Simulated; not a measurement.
# TePd: the effect of target pressure

The system is TePd.

```
Te Pd
1.0
     4.15210    0.00000    0.00000
    -2.07605    3.59582    0.00000
     0.00000    0.00000    5.67190
Te Pd
2 2
Direct
  0.66667 0.33333 0.75000
  0.33333 0.66667 0.25000
  0.00000 0.00000 0.50000
  0.00000 0.00000 0.00000
```

Alike in all runs:

| Quantity | Value |
| --- | --- |
| Program | unnamed code |
| Task | relaxation of cell and atoms |
| Functional | PBEsol |
| Potentials or basis | all-electron LAPW, scalar-relativistic |
| Basis error allowed | 0.002 eV/atom |
| k mesh | 7 × 7 × 5 |
| Occupations | fermi-dirac, width 0.05 eV |
| Spin | no spin polarisation |

Each run relaxes the cell or the atoms first.

| target pressure | relaxed volume (Å³/atom) |
| --- | --- |
| 0 GPa | ? |
| 5 GPa | 20.24 |
| 10 GPa | 19.58 |
| 20 GPa | 18.56 |
| 30 GPa | 17.77 |

**Question.** What does the run with target pressure 0 GPa give?

**Answer.** Relaxed volume 21.03 Å³/atom.

Worked out: In Murnaghan's law V^(-B') rises as a straight line in P. The other rows fit best with B' = 4.6, V0 = 21.04 Å³/atom and B0 = 117 GPa, which gives 21.04 Å³/atom at 0 GPa, against the run's 21.03.

Caveats: the volume moved by over 15 % (some runs).

Time and hardware: 5 timed runs behind this (PBEsol cell relaxation; inputs of 4 atoms) took 47 to 56 s of wall time each (median 51 s), on 2 threads of Arm Neoverse V2. Launch command: `dft run input.yaml --threads 2 --pin off --max-ram 8192MiB --backend cpu --events-out ev --progress --plain --runs-dir out`. The hosts were shared with other jobs. The program was a development build.
